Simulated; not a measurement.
Convergence test, SiO₂

All numbers below come from an electronic-structure code, DFT PBE, scalar-relativistic, plane waves, PAW.

```cif
data_structure
_symmetry_space_group_name_H-M 'P 1'
_symmetry_Int_Tables_number 1
_cell_length_a 5.2475
_cell_length_b 5.2763
_cell_length_c 5.2985
_cell_angle_alpha 97.854
_cell_angle_beta 98.664
_cell_angle_gamma 96.946
_cell_volume 142.16
loop_
_atom_site_label
_atom_site_type_symbol
_atom_site_fract_x
_atom_site_fract_y
_atom_site_fract_z
_atom_site_occupancy
Si1 Si 0.72528 0.29419 0.49686 1
Si2 Si 0.48193 0.71090 0.27510 1
Si3 Si 0.28855 0.49543 0.71589 1
O1 O 0.30231 0.67951 0.50622 1
O2 O 0.48266 0.32546 0.69538 1
O3 O 0.68772 0.49964 0.30714 1
O4 O 0.00037 0.32863 0.65680 1
O5 O 0.65987 0.99600 0.34285 1
O6 O 0.33979 0.66955 0.99881 1
```

* Γ-centred k-mesh: 6×6×6
* occupation rule: Gaussian smearing, 0.02 eV
* spin treatment: unpolarised
* valence charge of the PAW sets: Si 4, O 6

The atoms stay fixed while the plane-wave cutoff is varied. ΔE is the energy extrapolated to zero smearing, less that of the reference run (600 eV). The cell was strained and its atoms displaced at random, so that forces don't vanish. Pressure is positive in compression and holds a correction for the finite cutoff (Pulay stress).

Times are rough; the reference took 43 s on 2 threads of Intel(R) Xeon(R) Platinum 8259CL CPU @ 2.50GHz (Skylake/Cascade Lake), on a shared host, peak memory 0.94 GiB.

(1) Tried: 200, 250, 300, 350, 420, 600 eV. From which plane-wave cutoff on does the energy per atom stay within 100, 10 and 1 meV of the reference?

Results:

(1) 350 for 100 meV, 420 for 10 meV, none but the reference for 1 meV. The reference itself isn't shown to be converged. At 420 eV, where the energy is within 10 meV, force components already agree to within 0.002 eV/Å, where the largest force is 11.458 eV/Å.

```
cutoff (eV)  ΔE (meV/atom) P (GPa) largest change of a force component (eV/Å) gap on mesh (eV) plane waves at Γ  wall time (s)
        200           4538    12.19                                       2.108             5.068               887             13
        250           1270    12.88                                       0.505             5.538              1267             18
        300            308    10.98                                       0.093             5.630              1695             19
        350           63.0    11.04                                       0.023             5.663              2089             20
        420           3.84    11.12                                       0.002             5.673              2769             33
        600           0.00    11.12                                       0.000             5.674              4755             43
```

This form isn't the usual stable structure of the compound.